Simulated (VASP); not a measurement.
# Ti2O (P-3m1) in VASP: notebook

One crystal, Ti2O, is run at these levels: r2SCAN+D3(BJ), PBEsol, PBE+dDsC, PBE+TS-HI; tasks: relaxation of cell and atoms, single point, electrostatic potential, relaxation of the atoms.

All numbers are computed with VASP 6.6.1; they aren't measurements. Logs are shortened: lines on timing, memory, paths and dates and some standing lists are left out, and cuts for length are marked.

## 1. The structure

It takes space group P-3m1 (No. 164, trigonal). The conventional cell has a = 2.919 Å, b = 2.919 Å, c = 4.713 Å, α = 90.00°, β = 90.00°, γ = 120.00°. Ti (site symmetry 3m) has 3 O at 2.14 Å as nearest neighbours. Around O (site symmetry -3m) lie 6 Ti at 2.14 Å.

## 2. Relaxation of cell and atoms, r2SCAN+D3(BJ)

The input, INCAR:

```
SYSTEM = Ti2O
  ALGO = Normal
  EDIFF = 1E-7
  EDIFFG = -0.01
  ENCUT = 600
  IBRION = 2
  ISIF = 3
  ISMEAR = -1
  IVDW = 12
  LASPH = .True.
  LCHARG = .False.
  LMIXTAU = .True.
  LREAL = .False.
  LWAVE = .False.
  METAGGA = R2SCAN
  NELM = 80
  NSW = 60
  PREC = Accurate
  SIGMA = 0.05
  VDW_A1 = 0.49484001
  VDW_A2 = 5.73083694
  VDW_S6 = 1.0
  VDW_S8 = 0.78981345
```

The input, KPOINTS:

```
k-points
0
Gamma
  10 10 6
  0 0 0
```

The input, POSCAR:

```
Ti2O
1.0
    2.9194000000      0.0000000000      0.0000000000
   -1.4597000000      2.5282745638      0.0000000000
    0.0000000000      0.0000000000      4.7130000000
Ti O
2 1
Direct
    0.3333333333      0.6666666667      0.7212600000
    0.6666666667      0.3333333333      0.2787400000
    0.0000000000      0.0000000000      0.0000000000
```

Potentials or basis: VASP PAW PBE potentials, release 64 (Ti_sv, O).

Run with:

```bash
> cat potpaw_PBE.64/Ti_sv/POTCAR potpaw_PBE.64/O/POTCAR > POTCAR
> mpirun -np 1 vasp_std > vasp.out
```

OUTCAR:

```text
SYSTEM = Ti2O
   EDIFF = 1E-7
   EDIFFG = -0.01
   ENCUT = 600
   IBRION = 2
   ISIF = 3
   ISMEAR = -1
   IVDW = 12
   LASPH = .True.
   LREAL = .False.
   METAGGA = R2SCAN
   NELM = 80
   NSW = 60
   PREC = Accurate
 IVDW          = 12

 ion  position               nearest neighbor table
   1  0.333  0.667  0.721-   3 2.14   3 2.14   3 2.14   2 2.68   2 2.68   2 2.68
   2  0.667  0.333  0.279-   3 2.14   3 2.14   3 2.14   1 2.68   1 2.68   1 2.68
   3  0.000  0.000  0.000-   1 2.14   2 2.14   1 2.14   2 2.14   2 2.14   1 2.14

  LATTYP: Found a hexagonal cell.
 ALAT       =     2.9194000000
 C/A-ratio  =     1.6143728163

  Lattice vectors:

 A1 = (   2.9194000000,   0.0000000000,   0.0000000000)
 A2 = (  -1.4597000000,   2.5282745638,   0.0000000000)
 A3 = (   0.0000000000,   0.0000000000,   4.7130000000)

Analysis of symmetry for initial positions (statically):
=====================================================================
 Subroutine PRICEL returns:
 Original cell was already a primitive cell.

 Routine SETGRP: Setting up the symmetry group for a
 hexagonal supercell.

 Subroutine GETGRP returns: Found 12 space group operations
 (whereof 12 operations were pure point group operations)
 out of a pool of 24 trial point group operations.

The static configuration has the point symmetry D_3d.

Analysis of symmetry for dynamics (positions and initial velocities):
=====================================================================
 Subroutine PRICEL returns:
 Original cell was already a primitive cell.

 Routine SETGRP: Setting up the symmetry group for a
 hexagonal supercell.

 Subroutine GETGRP returns: Found 12 space group operations
 (whereof 12 operations were pure point group operations)
 out of a pool of 24 trial point group operations.

The dynamic configuration has the point symmetry D_3d.

 Subroutine INISYM returns: Found 12 space group operations
 (whereof 12 operations are pure point group operations),
 and found     1 'primitive' translations

----------------------------------------------------------------------------------------

                                     Primitive cell

  volume of cell :      34.7869

  direct lattice vectors                    reciprocal lattice vectors
     2.919400000  0.000000000  0.000000000     0.342536138  0.197763331  0.000000000
    -1.459700000  2.528274564  0.000000000     0.000000000  0.395526662  0.000000000
     0.000000000  0.000000000  4.713000000     0.000000000  0.000000000  0.212179079

  length of vectors
     2.919400000  2.919400000  4.713000000     0.395526662  0.395526662  0.212179079

  position of ions in fractional coordinates (direct lattice)
     0.333333333  0.666666667  0.721260000
     0.666666667  0.333333333  0.278740000
     0.000000000  0.000000000  0.000000000

  ion indices of the primitive-cell ions
   primitive index   ion index
                 1           1
                 2           2
                 3           3

----------------------------------------------------------------------------------------

 KPOINTS: k-points

Automatic generation of k-mesh.
 Grid dimensions read from file:
 generate k-points for:   10   10    6

 Generating k-lattice:

  Cartesian coordinates                     Fractional coordinates (reciprocal lattice)
     0.034253614  0.019776333  0.000000000     0.100000000  0.000000000  0.000000000
     0.000000000  0.039552666  0.000000000     0.000000000  0.100000000  0.000000000
     0.000000000  0.000000000  0.035363180     0.000000000  0.000000000  0.166666667

  Length of vectors
     0.039552666  0.039552666  0.035363180

  Shift w.r.t. Gamma in fractional coordinates (k-lattice)
     0.000000000  0.000000000  0.000000000

 Subroutine IBZKPT returns following result:
 ===========================================

 Found     72 irreducible k-points:

 Following reciprocal coordinates:
            Coordinates               Weight
  0.000000  0.000000  0.000000      1.000000
  0.100000  0.000000  0.000000      6.000000
  0.200000  0.000000  0.000000      6.000000
  0.300000  0.000000  0.000000      6.000000
  0.400000 -0.000000  0.000000      6.000000
  0.500000 -0.000000  0.000000      3.000000
[... 16 lines left out ...]
  0.000000  0.400000  0.166667      6.000000
  0.500000 -0.000000  0.166667      6.000000
 [... further k-points ...]
   k-points           NKPTS =     72   k-points in BZ     NKDIM =     72   number of bands    NBANDS=     19
   number of dos      NEDOS =    301   number of ions     NIONS =      3
   total plane-waves  NPLWV =  23040
   dimension x,y,z NGX =    24 NGY =   24 NGZ =   40
   dimension x,y,z NGXF=    48 NGYF=   48 NGZF=   80
   ions per type =               2   1
   NGX,Y,Z   is equivalent  to a cutoff of  13.67, 13.67, 14.11 a.u.
   NGXF,Y,Z  is equivalent  to a cutoff of  27.33, 27.33, 28.22 a.u.
 SYSTEM =  Ti2O
   PREC   = accura    normal or accurate (medium, high low for compatibility)
   ISTART =      0    job   : 0-new  1-cont  2-samecut
   ICHARG =      2    charge: 1-file 2-atom 10-const
   ISPIN  =      1    spin polarized calculation?
   LNONCOLLINEAR =      F non collinear calculations
   LSORBIT =      F    spin-orbit coupling
   LASPH  =      T    aspherical Exc in radial PAW
   ENCUT  =  600.0 eV  44.10 Ry    6.64 a.u.   5.83  5.83  9.41*2*pi/ulx,y,z
   NELM   =     80;   NELMIN=  2; NELMDL= -5     # of ELM steps
   EDIFF  = 0.1E-06   stopping-criterion for ELM
   LREAL  =      F    real-space projection
   EDIFFG = -.1E-01   stopping-criterion for IOM
   NSW    =     60    number of steps for IOM
   IBRION =      2    ionic relax: 0-MD 1-quasi-New 2-CG
   NFREE  =      1    steps in history (QN), initial steepest desc. (CG)
   ISIF   =      3    stress and relaxation
   ISYM   =      2    0-nonsym 1-usesym 2-fastsym
   POTIM  = 0.5000    time-step for ionic-motion
   TEBEG  =    0.0;   TEEND  =   0.0 temperature during run
   PSTRESS=    0.0 pullay stress
   NELECT =      30.0000    total number of electrons
   NUPDOWN=      -1.0000    fix difference up-down
   EMIN   =  10.00;   EMAX   =-10.00  energy-range for DOS
   EFERMI =   0.00;   METHOD = LEGACY
   ISMEAR =    -1;   SIGMA  =   0.05  broadening in eV -4-tet -1-fermi 0-gaus
   EFERMI_NEDOS =   21; number of points for ismear=-14 and -15
   IALGO  =     38    algorithm
[... 5 lines left out ...]
  Thomas-Fermi vector in A             =   2.661801
   LORBIT       =      0    0 simple, 1 ext, 2 COOP (PROOUT), +10 PAW based schemes
   METAGGA = R2SCAN    functional components
   LHFCALC =     F    Hartree Fock is set to
   AEXX    =    0.0000 exact exchange contribution
   IVDW    =    12    specifies the selected vdW correction
   LEPSILON=     F    determine dielectric tensor
   LRPA    =     F    only Hartree local field effects (RPA)
 conjugate gradient relaxation of ions
 non-spin polarized calculation
  energy-cutoff  :      600.00
  volume of cell :       34.79
 maximum number of plane-waves:      1182
   NGX = 11   NGY = 11   NGZ = 19

--------------------------------------- Ionic step        1  -------------------------------------------

 number of electron      29.9999995 magnetization

 Free energy of the ion-electron system (eV)
  ---------------------------------------------------
  ext. energy  EPLUGINS =         0.00000000
  ---------------------------------------------------
  free energy    TOTEN  =       -37.76918695 eV

  energy without entropy =      -37.76272718  energy(sigma->0) =      -37.76595706

------------------------ aborting loop because EDIFF is reached ----------------------------------------

 Edisp (eV)   -0.71522

 E8    (eV) :    -0.2555
[... 32 lines left out ...]
--------------------------------------- Ionic step        2  -------------------------------------------

 number of electron      30.0000003 magnetization

 E-fermi :   9.7459     XC(G=0): -12.9933

 val. band max:        9.6807524104   @ k =   0.1000   0.0000   0.5000
 cond. band min:       9.7484321391   @ k =   0.4000   0.1000   0.3333
 fundamental gap:      0.0676797287
 Fermi energy:         9.7458716238

 k-point     1 :       0.0000    0.0000    0.0000
  band No.  band energies     occupation
      1     -49.9772      2.00000
      2     -49.8684      2.00000
      3     -25.5518      2.00000
      4     -24.9245      2.00000
      5     -24.9244      2.00000
      6     -24.8893      2.00000
[... 505 lines left out ...]
      6     -25.0592      2.00000
[... 11 lines left out ...]
     18      12.5095      0.00000
     19      12.5314      0.00000

 [... further k-points ...]

------------------------ aborting loop because EDIFF is reached ----------------------------------------

 Edisp (eV)   -0.66617

 E8    (eV) :    -0.2380
[... 67 lines left out ...]
  FREE ENERGIE OF THE ION-ELECTRON SYSTEM (eV)
  ---------------------------------------------------
  free  energy   TOTEN  =       -38.5489596703 eV

  energy  without entropy=      -38.5411317583  energy(sigma->0) =      -38.54504571

[... ionic steps 4 to 7 ...]

--------------------------------------- Ionic step        8  -------------------------------------------

 number of electron      29.9999990 magnetization

------------------------ aborting loop because EDIFF is reached ----------------------------------------
[... 77 lines left out ...]
--------------------------------------- Ionic step       10  -------------------------------------------

 number of electron      29.9999990 magnetization

 Free energy of the ion-electron system (eV)
  ---------------------------------------------------
  ext. energy  EPLUGINS =         0.00000000
  ---------------------------------------------------
  free energy    TOTEN  =       -37.86230699 eV

  energy without entropy =      -37.85487865  energy(sigma->0) =      -37.85859282

 E-fermi :  10.1978     XC(G=0): -13.2117

 val. band max:       10.1749130614   @ k =   0.1000   0.1000   0.0000
 cond. band min:      10.2023164610   @ k =   0.2000   0.0000   0.1667
 fundamental gap:      0.0274033996
 Fermi energy:        10.1978419607

 k-point     1 :       0.0000    0.0000    0.0000
  band No.  band energies     occupation
      1     -49.4539      2.00000
      2     -49.3174      2.00000
      3     -25.0966      2.00000
      4     -24.3845      2.00000
      5     -24.3845      2.00000
      6     -24.3163      2.00000
[... 505 lines left out ...]
      6     -24.5350      2.00000
[... 11 lines left out ...]
     18      13.0836      0.00000
     19      13.1394      0.00000

 [... further k-points ...]

------------------------ aborting loop because EDIFF is reached ----------------------------------------

 Edisp (eV)   -0.69208

 E8    (eV) :    -0.2472
[... 26 lines left out ...]
  FREE ENERGIE OF THE ION-ELECTRON SYSTEM (eV)
  ---------------------------------------------------
  free  energy   TOTEN  =       -38.5543904230 eV

  energy  without entropy=      -38.5469620839  energy(sigma->0) =      -38.55067625

 reached required accuracy - stopping structural energy minimisation
```

It took 56 min on 1 thread of AMD EPYC 7R43 (Zen 3), shared host; peak memory 0.18 GiB.

What came out:

```yaml
Free_energy: -38.5544 eV
Relaxed_volume: 11.98 Å³/atom
Relaxed_cell: a = 2.939 Å, b = 2.939 Å, c = 4.804 Å, α = 90.00°, β = 90.00°, γ = 120.00°
Space_group_after_relaxing_to_0.05_Å: P-3m1 (No. 164)
Energy_gained_by_relaxing: 23.3 meV/atom
Ionic_steps: 10
Pressure_after_relaxing: 0.0 GPa
Largest_force_after_relaxing: 0.005 eV/Å
Band_gap_on_the_k_mesh: none (metal or under the smearing width)
Dispersion_energy_per_atom: -0.231 eV
```

Forces in eV/Å, atoms in the order of the input:
```
Ti   0.000  0.000 -0.005
Ti   0.000  0.000  0.005
O    0.000  0.000  0.000
```

The path:
```
step  energy change (eV)  largest force (eV/Å)  pressure (GPa)  volume (Å³)
   1              0.0000                0.9974            6.78        34.79
   2             -0.0332                0.1133           -7.04        37.31
   3             -0.0646                0.2736           -1.87        36.23
   4             -0.0646                0.2855           -1.71        36.20
   5             -0.0686                0.0606            1.19        35.73
   6             -0.0695                0.0423            0.31        35.86
   7             -0.0699                0.0040           -0.04        35.93
   8             -0.0700                0.0071           -0.14        35.95
   9             -0.0700                0.0035            0.09        35.91
  10             -0.0700                0.0049            0.02        35.93
```

Final structure:
```xyz
3
Lattice="2.9386 0.0000 0.0000 -1.4693 2.5449 0.0000 0.0000 0.0000 4.8042" Properties=species:S:1:pos:R:3 pbc="T T T"
Ti    0.0000    1.6966    3.5080
Ti    1.4693    0.8483    1.2962
O     0.0000    0.0000    0.0000
```

Caveat: the PAW data sets were made with another functional, which shifts forces and pressure a little; semilocal functionals often make such compounds metallic where correlation or magnetic order opens a gap, which also shifts bond lengths; pairwise dispersion overbinds metals, which lowers pressure and volume.

## 3. Single point, PBEsol

The input, INCAR:

```
PREC = Accurate
ENCUT = 520
EDIFF = 1E-6
ISMEAR = 0
SIGMA = 0.1
LREAL = False
LASPH = True
NELM = 100
ALGO = Fast
ISIF = 2
LWAVE = False
LCHARG = False
GGA = PS
NBANDS = 22
```

The input, KPOINTS:

```
regular mesh
0
Gamma
  10 10 6
```

The input, POSCAR:

```
Ti2O
2.9194
    1.000000000000      0.000000000000      0.000000000000
   -0.500000000000      0.866025403782      0.000000000000
    0.000000000000      0.000000000000      1.614372816332
Ti O
2 1
Direct
    0.3333333333      0.6666666667      0.7212600000
    0.6666666667      0.3333333333      0.2787400000
    0.0000000000      0.0000000000      0.0000000000
```

Potentials or basis: VASP PAW PBE potentials, release 54 (Ti_sv, O).

Run with:

```bash
> cat potpaw_PBE.54/Ti_sv/POTCAR potpaw_PBE.54/O/POTCAR > POTCAR
> mpirun -np 1 vasp_std > vasp.out
```

It took 97 s on 1 thread of AMD EPYC 9R45 (Zen 5), shared host; peak memory 0.15 GiB.

It converged, with:

| Item | Value |
| --- | --- |
| Free energy | -27.5179 eV |
| Pressure | 4.8 GPa |
| Largest force | 1.278 eV/Å |
| Band gap on the k mesh | none (metal or under the smearing width) |

Forces on the atoms (eV/Å):
```
Ti   0.000  0.000  1.278
Ti   0.000  0.000 -1.278
O    0.000  0.000  0.000
```

Stress tensor (GPa, compression positive):
```
3.16 0.00 0.00
0.00 3.16 0.00
0.00 0.00 8.10
```

Levels at points of the mesh, in eV from the Fermi level:
| k point | band 11 | band 12 | band 13 | band 14 | band 15 | band 16 | band 17 | band 18 | band 19 | band 20 |
| --- | --- | --- | --- | --- | --- | --- | --- | --- | --- | --- |
| (0.00, 0.00, 0.00) | -5.73 | -5.73 | -3.70 | -0.39 | 0.38 | 0.47 | 0.47 | 0.96 | 0.96 | 1.38 |
| (0.50, 0.00, 0.00) | -6.91 | -6.27 | -2.83 | -1.36 | -0.43 | 1.27 | 1.71 | 3.00 | 3.09 | 3.16 |
| (0.00, 0.00, 0.50) | -5.83 | -5.83 | -2.00 | -1.55 | 0.11 | 0.11 | 1.45 | 2.01 | 2.01 | 2.37 |
| (0.50, 0.00, 0.50) | -6.94 | -6.17 | -1.60 | -1.39 | -0.60 | -0.40 | 0.83 | 2.99 | 3.11 | 3.28 |

Caveat: the PAW data sets were made with another functional, which shifts forces and pressure a little; semilocal functionals often make such compounds metallic where correlation or magnetic order opens a gap, which also shifts bond lengths.

## 4. Single point, PBEsol

The input, run.py:

```python
from ase.calculators.vasp import Vasp
from ase.dft.bandgap import bandgap
from ase.io import read

atoms = read('Ti2O.cif', primitive_cell=True, subtrans_included=False)
calc = Vasp(
    directory='calc',
    xc='pbesol',
    pp='PBE',
    setups='recommended',
    pp_version='54',
    prec='Accurate',
    encut=520,
    ediff=1e-06,
    ismear=0,
    sigma=0.1,
    lreal=False,
    lasph=True,
    nelm=80,
    algo='Fast',
    isif=2,
    lwave=False,
    lcharg=False,
    kpts=[10, 10, 6],
    gamma=True,
    nbands=22,
)
atoms.calc = calc

print('energy (eV):', atoms.get_potential_energy())
print('free energy (eV):', atoms.get_potential_energy(force_consistent=True))
print('forces (eV/A):')
print(atoms.get_forces())
print('stress (eV/A^3, Voigt):', atoms.get_stress())
print('Fermi level (eV):', calc.get_fermi_level())
gap, top, bottom = bandgap(calc)
print('band gap (eV):', gap, 'from (spin, k, band)', top, 'to', bottom)
```

The input, Ti2O.cif:

```cif
data_Ti2O
_cell_length_a 2.91940000
_cell_length_b 2.91940000
_cell_length_c 4.71300000
_cell_angle_alpha 90.00000000
_cell_angle_beta 90.00000000
_cell_angle_gamma 120.00000000
_space_group_name_H-M_alt 'P-3m1'
_space_group_name_Hall '-P 3 2"'
_space_group_IT_number 164
loop_
_space_group_symop_operation_xyz
'x,y,z'
'-x,-y,-z'
'-y,x-y,z'
'y,-x+y,-z'
'-x+y,-x,z'
'x-y,x,-z'
'y,x,-z'
'-y,-x,z'
'x-y,-y,-z'
'-x+y,y,z'
'-x,-x+y,-z'
'x,x-y,z'
loop_
_atom_site_label
_atom_site_type_symbol
_atom_site_symmetry_multiplicity
_atom_site_Wyckoff_symbol
_atom_site_fract_x
_atom_site_fract_y
_atom_site_fract_z
_atom_site_occupancy
Ti1 Ti 2 d 0.3333333333 0.6666666667 0.7212600000 1
O1 O 1 a 0.0000000000 0.0000000000 0.0000000000 1
```

Run with:

```bash
> python run.py
```

Wall time 99 s (1 thread of AMD EPYC 9R45 (Zen 5), shared host); peak memory 0.15 GiB.

It converged, with:

```
Free energy            : -27.5179 eV
Pressure               : 4.8 GPa
Largest force          : 1.278 eV/Å
Band gap on the k mesh : none (metal or under the smearing width)
```

Forces on the atoms (eV/Å):
```
Ti   0.000  0.000  1.278
Ti   0.000  0.000 -1.278
O    0.000  0.000  0.000
```

Stress tensor (GPa, compression positive):
```
3.17 0.00 0.00
0.00 3.17 0.00
0.00 0.00 8.11
```

Levels at points of the mesh, in eV from the Fermi level:
| k point | band 12 | band 13 | band 14 | band 15 | band 16 | band 17 | band 18 | band 19 |
| --- | --- | --- | --- | --- | --- | --- | --- | --- |
| (0.00, 0.00, 0.00) | -5.73 | -3.70 | -0.39 | 0.38 | 0.47 | 0.47 | 0.96 | 0.96 |
| (0.50, 0.00, 0.00) | -6.27 | -2.83 | -1.36 | -0.43 | 1.27 | 1.71 | 3.00 | 3.09 |
| (0.00, 0.00, 0.50) | -5.83 | -2.00 | -1.55 | 0.11 | 0.11 | 1.45 | 2.01 | 2.01 |
| (0.50, 0.00, 0.50) | -6.16 | -1.60 | -1.39 | -0.60 | -0.40 | 0.83 | 2.99 | 3.11 |

Caveat: the PAW data sets were made with another functional, which shifts forces and pressure a little; semilocal functionals often make such compounds metallic where correlation or magnetic order opens a gap, which also shifts bond lengths.

(Continued in part 2 of 2.)
